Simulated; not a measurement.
Crystal: YTl.

```
CELL_PARAMETERS angstrom
3.75100 0.00000 0.00000
0.00000 3.75100 0.00000
0.00000 0.00000 3.75100
ATOMIC_POSITIONS crystal
Tl 0.00000 0.00000 0.00000
Y 0.50000 0.50000 0.50000
```

- Program: an electronic-structure code
- Task: single point
- Functional: PBE
- Potentials or basis: all-electron LAPW, scalar-relativistic
- Cutoff: 172 eV (chosen from the basis error)
- Basis error allowed: 0.001 eV/atom
- k mesh: 7 × 7 × 7
- Occupations: fermi-dirac, width 0.05 eV
- Spin: no spin polarisation

On this cell: pressure 2.4 GPa; largest force zero by symmetry; band gap on the k mesh none (metal or under the smearing width).

The same run follows on a disturbed copy (atoms moved at random, drawn with an rms of 0.05 Å):

```
Tl Y
1.0
     3.75100    0.00000    0.00000
     0.00000    3.75100    0.00000
     0.00000    0.00000    3.75100
Tl Y
1 1
Direct
  0.01095 0.99504 0.00768
  0.49402 0.50388 0.49435
```

Question: What does the disturbed cell give?

Answer: The energy (extrapolated to zero smearing) moves by +4.4 meV/atom; pressure 2.5 GPa; largest force 0.205 eV/Å; band gap on the k mesh none (metal or under the smearing width).

Forces on the atoms (eV/Å):
```
Tl  -0.149  0.078 -0.117
Y    0.149 -0.078  0.117
```

Stress tensor (GPa, compression positive):
```
 2.49 -0.06  0.10
-0.06  2.52 -0.05
 0.10 -0.05  2.50
```

Time and hardware: of two timed runs behind this (PBE single point; inputs of 2 atoms), the shorter took 7.6 s of wall time and the longer 1.7 min, on one thread of Arm Neoverse V2. Launch command: `dft run input.yaml --threads 1 --pin off --max-ram 3072MiB --backend cpu --events-out ev --progress --plain --runs-dir out`. The hosts were shared, so the times are rough. The program was a development build.
